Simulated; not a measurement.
# LaTe (Fm-3m): a series of runs, part 2 of 2

**5. Relaxation of cell and atoms, PBEsol+U**

Contents of input.yaml:

```yaml
crystal:
  lattice:
    - [0.0, 3.218, 3.218]
    - [3.218, 0.0, 3.218]
    - [3.218, 3.218, 0.0]
  atoms:
    - { symbol: La, position: [0.0, 0.0, 0.0] }
    - { symbol: Te, position: [0.5, 0.5, 0.5] }
hamiltonian:
  xc: pbesol
  pseudopotentials: { kind: paw }
  hubbard: { sites: [{ species: La, l: f, u_eff: 8.0 }] }
kpoints:
  mp_grid: { grid: [7, 7, 7] }
scf:
  occupations: { method: fermi_dirac, width: 0.05 }
output:
  forces: true
  stress: true
  eigenvalues: true
relax:
  f_tol: 0.01
  max_steps: 40
  cell: { stress_tol: 0.05 }
```

Potentials or basis: built-in PAW.

Started as:

```
dft run input.yaml --threads 2 --pin off --max-ram 5632MiB --backend cpu --events-out ev --progress --plain --runs-dir out
```

Output:

```text
Warning: RAYON_NUM_THREADS=2 ignored (pool sized by the plan → 2); use --threads N
La: projections on atomic orbitals take those of the free atom [Kr 4d10] 4f0 5s2 5p6 5d1 6s2, of charge +0.00 (hamiltonian.pseudopotentials.projection_atoms); the dataset's partial waves leave at most 1.9e-5 of an orbital's norm unspanned inside its sphere
Te: projections on atomic orbitals take those of the free atom [Kr] 4d10 5s2 5p4, of charge +0.00 (hamiltonian.pseudopotentials.projection_atoms); the dataset's partial waves leave at most 7.8e-6 of an orbital's norm unspanned inside its sphere
Engine: dft, x86_64-unknown-linux-gnu
Pseudopotentials: kind: paw
Pseudopotential: La, paw, valence charge 11, recommended cutoff 420 eV (normal), La.paw
Pseudopotential: Te, paw, valence charge 16, recommended cutoff 420 eV (normal), Te.paw
Functional definition: PBEsol
  exchange = pbesol_x
  correlation = pbesol_c
Crystal: 2 atoms, lattice volume = 66.648 Å³
Basis set: ecut = 420 eV, 1291 PW (Γ), exchange–correlation on 64×64×64 points (8 copies of the dense FFT grid, shifted against one another)
Bands: 18, of which v1, the nominal top of the filled ones, is band 14 counted from 1 (13 counted from 0)
Symmetry: 48 space group operations
Space group: Fm-3m (ITA 225), of the structure as read, at distance tolerance 4.1e-5 Å
k-points: 20 of 343
Non-local potential: La, projectors of the file, l = 0: 3, l = 1: 2, l = 2: 2, l = 3: 3
Non-local potential: Te, projectors of the file, l = 0: 2, l = 1: 2, l = 2: 2, l = 3: 2
[... 50 lines left out ...]
  E_vhub       = 0.206088  (the Hubbard potential's part of the band-sum identity)
  E_paw        = -9912.560415  (= ΣΔE_a)
  E_vpaw       = -444.804174  (= ΣTr[D̂ρ^β])
  E_aug_tail   = -0.000191  (compensation charges beyond the density's cutoff)
  E_ewald      = -2362.739939
  E_core_change = 0.544325  (= ΣΔE_core)
  E_smearing   = -0.009725  (= −TS)
  E_closure    = 0.000000  (closes the sum)
  Σ components = -13065.541557   (vs F -13065.541557, Δ=0.00e0)
--- Forces (eV/Å), atoms counted from 1 ---
  atom   1  La    -0.00000000     0.00000000     0.00000000
  atom   2  Te     0.00000000    -0.00000000    -0.00000000
  max |Σ_I F_I| component: 3.97e-29 eV/Å
--- Stress (GPa, compression-positive) ---
        0.007054       0.000000       0.000000
        0.000000       0.007054      -0.000000
        0.000000       0.000000       0.007054
  P = ⅓ Tr σ = 0.0071 GPa (0.071 kbar)
--- Band table (eV; the first three rows and the last of 20) ---
  k-point 0: bands = ["-25.8940", "-25.8940", "-25.8703", "-25.8703", "-25.8703", "-22.4132", "-5.9676", "-5.9676", "-5.9676", "-0.8964", "9.3952", "9.3952", "9.3952", "11.3036", "11.3036", "11.3036", "11.9520", "11.9520", "12.9046", "15.5630", "16.1507", "16.1507"]
  k-point 1: bands = ["-25.8940", "-25.8940", "-25.8702", "-25.8702", "-25.8702", "-22.4092", "-6.0608", "-5.9697", "-5.9697", "-0.6971", "8.4408", "8.8051", "8.8051", "11.5485", "11.6060", "11.6060", "12.8466", "12.8466", "13.8746", "15.7767", "16.1308", "16.1308"]
  k-point 2: bands = ["-25.8940", "-25.8940", "-25.8700", "-25.8699", "-25.8699", "-22.4002", "-6.2538", "-5.9744", "-5.9744", "-0.2388", "7.1032", "8.0164", "8.0164", "12.0050", "12.3507", "12.3507", "14.5633", "14.5633", "15.3034", "16.0101", "16.0375", "16.0375"]
  k-point 19: bands = ["-25.8965", "-25.8937", "-25.8699", "-25.8697", "-25.8693", "-22.3812", "-6.1981", "-6.1738", "-6.0681", "-0.2292", "7.3155", "7.8520", "7.9499", "11.8544", "12.7785", "14.0192", "14.2439", "14.3928", "15.9361", "15.9606", "16.0810", "16.1002"]
Occupation matrices written to <dir>
--- Relaxed structure (1 steps of the walk, 1 accepted, 1 SCFs on fresh bases) ---
  F+E_penalty+E_count = -13065.54155728 eV   max|allowed force component| = 2.222e-29 eV/Å   (the final SCF, on the basis selected at the relaxed cell)
  cell:  # Å, volume = 66.6482 Å³
    - [0.0, 3.218, 3.218]
    - [3.218, 0.0, 3.218]
    - [3.218, 3.218, 0.0]
  atoms:
    - { symbol: La, position: [0.0, 0.0, 0.0] }
    - { symbol: Te, position: [0.5, 0.5, 0.5] }
```

It took 3.2 s on 2 threads of AMD EPYC 7R13 (Zen 3), shared host; peak memory 0.44 GiB.

Results:

```yaml
Free_energy: -13065.5416 eV
Energy_gained_by_relaxing: 0.0 meV/atom
Ionic_steps: 2
Pressure_after_relaxing: 0.0 GPa
Band_gap_on_the_k_mesh: none (metal or under the smearing width)
```

Final structure:
```
CELL_PARAMETERS angstrom
0.00000 3.21800 3.21800
3.21800 0.00000 3.21800
3.21800 3.21800 0.00000
ATOMIC_POSITIONS crystal
La 0.00000 0.00000 0.00000
Te 0.50000 0.50000 0.50000
```

Eigenvalues of the final occupation matrices:
```tsv
site	spin	trace	eigenvalues
site 1	1	0.03	0.00 0.00 0.00 0.00 0.01 0.01 0.01
```

Caveat: the magnetic or orbital state may not be the lowest; the plane-wave basis is chosen anew once the cell has moved, so the energies of steps on either side of that aren't comparable; U without spin polarisation on a metal has little footing; the PAW data sets come from PBE, with cores solved anew for the run's functional, which leaves a small shift of forces and pressure; the U is typed as a test and isn't derived for this compound. The run has no spin-orbit coupling, so splittings on La, Te are missing.

**6. Summary**

| U | gap on the mesh (eV) | pressure (GPa) | relaxed volume (Å³/atom) |
| --- | --- | --- | --- |
| La f U = 4 eV | none | 0.0 | 32.99 |
| La f U = 5 eV | none | 0.0 | 33.08 |
| La f U = 6 eV | none | 0.0 | 33.17 |
| La f U = 8 eV | none | 0.0 | 33.32 |

Alike in all rows: task relaxation of cell and atoms; level PBEsol+U; potentials or basis built-in PAW; no spin polarisation; cell relaxed; k mesh 7 × 7 × 7; cutoff (eV) 420; smearing fermi-dirac 0.05 eV.

Caveats: the magnetic or orbital state may not be the lowest; the plane-wave basis is chosen anew once the cell has moved, so the energies of steps on either side of that aren't comparable; U without spin polarisation on a metal has little footing; the PAW data sets come from PBE, with cores solved anew for the run's functional, which leaves a small shift of forces and pressure; the U is typed as a test and isn't derived for this compound.

Absolute energies hang on the potentials; compare differences alone.
